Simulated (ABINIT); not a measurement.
Cs:

```xyz
2
Lattice="-2.5538 2.5538 9.5961 2.5538 -2.5538 9.5961 2.5538 2.5538 -9.5961" Properties=species:S:1:pos:R:3 pbc="T T T"
Cs    0.0000    0.0000    9.5961
Cs    2.5538    0.0000    4.7980
```

This isn't the form of Cs at room conditions, which is bcc.

| Property | Result |
| --- | --- |
| Program | ABINIT 10.8.3 (patched build) |
| Task | single point |
| Functional | PBE |
| Potentials or basis | JTH PAW PBE v2.0 |
| Cutoff | 544 eV |
| k mesh | 7 × 7 × 7 |
| Occupations | fermi-dirac, width 0.05 eV |
| Spin | no spin polarisation |

On this cell: pressure -0.1 GPa; largest force under 0.003 eV/Å; band gap on the k mesh none (metal or under the smearing width).

The same run follows on a disturbed copy (atoms moved at random, drawn with an rms of 0.05 Å):

```
Cs
1.0
    -2.55385    2.55385    9.59607
     2.55385   -2.55385    9.59607
     2.55385    2.55385   -9.59607
Cs
2
Cartesian
  0.0055 0.0168 9.6082
  2.5394 0.0400 4.7716
```

Q: What does the disturbed cell give?

A: The energy (extrapolated to zero smearing) moves by +0.1 meV/atom; pressure -0.1 GPa; largest force 0.010 eV/Å; band gap on the k mesh none (metal or under the smearing width).

Forces in eV/Å, atoms in the order of the input:
```
Cs   0.000  0.000 -0.010
Cs   0.000  0.000  0.010
```

Stress tensor (GPa, compression positive):
```
-0.10  0.00  0.00
 0.00 -0.09  0.00
 0.00  0.00 -0.22
```

Of two timed runs behind this (PBE single point; inputs of 2 atoms), the shorter needed 4.9 min of wall time and the longer 23 min, on one thread of Arm Neoverse V1. Launch command: `abinit run.abi > log 2>&1`. The hosts were shared with other jobs.
